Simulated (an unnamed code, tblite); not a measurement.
# AlGa3N4 with GFN1-xTB from a Python script

These are simulated results from tblite 0.8.0, not measurements. The cell began as a database structure and was relaxed with r2SCAN in plane waves (unnamed code). It may be hypothetical. All runs are without spin polarisation.

Space group Pm (No. 6), monoclinic; a = 5.139 Å, b = 3.163 Å, c = 5.477 Å, β = 90.0° in the conventional setting, 11.13 Å³ an atom. Al is surrounded by 4 N at 1.89–1.90 Å; Ga is surrounded by 4 N at 1.94–1.95 Å; Ga is surrounded by 4 N at 1.94–1.96 Å; Ga is surrounded by 4 N at 1.95–1.96 Å; N is surrounded by 1 Al at 1.89 Å and 3 Ga at 1.95 Å; N is surrounded by 2 Al at 1.90 Å and 2 Ga at 1.96 Å; N is surrounded by 4 Ga at 1.94–1.95 Å; N is surrounded by 1 Al at 1.90 Å and 3 Ga at 1.94 Å.

tblite solves periodic systems at the zone centre alone, so the script builds a cluster of 2×3×2 conventional cells (96 atoms), which folds in a coarse mesh of k points.

The script, run.py:

```python
import json
from ase import Atoms
from ase.build import make_supercell
from ase.units import Bohr, GPa, Hartree
from tblite.interface import Calculator

atoms = Atoms(['Al', 'Ga', 'Ga', 'Ga', 'N', 'N', 'N', 'N'],
              cell=[[5.1388121, 0.0, 9.094e-05], [0.0, 3.16344803, 0.0], [-0.00361573, 0.0, 5.47710883]],
              scaled_positions=[[0.000554637, 0.5, 0.667290997], [0.499181242, 0.5, 0.335052408], [0.499231198, 0.0, 0.831466486], [0.999899138, 0.0, 0.166199589], [0.119421758, 0.5, 0.340602258], [0.117315493, 0.0, 0.825931361], [0.6202621, 0.0, 0.166188886], [0.631734445, 0.5, 0.667269016]],
              pbc=True)
cluster = make_supercell(atoms, [[2, 0, 0], [0, 3, 0], [0, 0, 2]])
calc = Calculator('GFN1-xTB', cluster.numbers, cluster.positions / Bohr, lattice=cluster.cell[:] / Bohr, periodic=cluster.pbc)
calc.set('temperature', 0.02 / Hartree)
calc.set('max-iter', 150)
res = calc.singlepoint()
levels = res.get('orbital-energies') * Hartree
nv = round(res.get('orbital-occupations').sum() / 2)
cells = len(cluster) // len(atoms)
out = {'energy_per_cell': res.get('energy') * Hartree / cells, 'homo': levels[nv - 1], 'lumo': levels[nv],
       'stress': (-res.get('virial') * Hartree / cluster.get_volume() / GPa).tolist(), 'charges': res.get('charges')[:len(atoms)].tolist(), 'electrons': 2 * nv / cells}
json.dump(out, open('results.json', 'w'))
for key, value in out.items():
    print(key, value)
```

Command: `python run.py`.

What it printed:

```
------------------------------------------------------------
  cycle        total energy    energy error   density error
------------------------------------------------------------
      1     -180.1111770011  -1.8028946E+02   9.8822445E-01
      2     -134.5681730153   4.5543004E+01   1.1513382E+00
      3     -206.8872454621  -7.2319072E+01   4.7611605E-01
      4     -215.8504613623  -8.9632159E+00   1.4579283E-01
      5     -216.5070143242  -6.5655296E-01   3.3940780E-02
      6     -216.5147229764  -7.7086522E-03   2.4467186E-02
      7     -216.5173818149  -2.6588384E-03   1.5184087E-02
      8     -216.5245603041  -7.1784892E-03   9.3369134E-03
      9     -216.5341226576  -9.5623536E-03   2.7291805E-03
     10     -216.5345388790  -4.1622142E-04   1.0692974E-03
     11     -216.5345852747  -4.6395674E-05   7.2383973E-04
     12     -216.5345906337  -5.3589978E-06   4.1214313E-04
     13     -216.5345996353  -9.0016338E-06   2.9180335E-04
     14     -216.5346050476  -5.4123073E-06   1.3501740E-04
     15     -216.5346053137  -2.6605684E-07   4.4715300E-05
     16     -216.5346053880  -7.4288465E-08   1.9106486E-05
------------------------------------------------------------

energy_per_cell -491.0172279038624
homo -11.808599228337377
lumo -10.505369431662295
stress [[19.986901749535612, 1.84271707811194e-06, 0.015831268219579517], [1.8427170783743151e-06, 17.32509051434157, 1.8705682011874236e-07], [0.015831268219579836, 1.8705682012593886e-07, 19.050907962349118]]
charges [0.4092884927888573, 0.40973710639308825, 0.40697522733348945, 0.407634703052871, -0.40785631948670975, -0.4160631570403108, -0.4039855968618222, -0.40572425460285344]
electrons 32.0
```

The cycle table is in hartree for the whole cluster, and the lines after it are in eV (the energy for one cell). The printed stress is in GPa and positive in compression, and the pressure is its mean diagonal.

GFN1-xTB gives a gap of 1.30 eV. On the same cell, plane-wave PBE (unnamed code, 6×8×6 k points and the special points) gives a gap of 2.43 eV and r2SCAN a gap of 2.89 eV; on shared hosts these took about 41 and 89 core-seconds on the 8-atom cell. Semilocal gaps usually lie below measured ones. xTB was fitted to molecules, so gaps, charges and pressures of solids can be far off, and the gap also depends on the size of the cluster.

The same script was run on cells scaled at fixed shape and fractional coordinates:

| volume (Å³/atom) | energy (meV/atom) | pressure (GPa, positive in compression) | gap (eV) |
| --- | --- | --- | --- |
| 9.79 | 270.3 | 49.40 | 2.56 |
| 10.46 | 103.6 | 31.60 | 1.88 |
| 11.13 | 0.0 | 18.79 | 1.30 |
| 11.80 | -57.8 | 9.41 | 0.81 |
| 12.47 | -81.8 | 2.48 | 0.39 |

The minimum lies beyond the largest of these volumes.

xTB was fitted mostly to molecules, and a small cluster samples few k points, so gaps, pressures and kinks along a curve can be far from a solid's.

Spin-orbit coupling is left out.
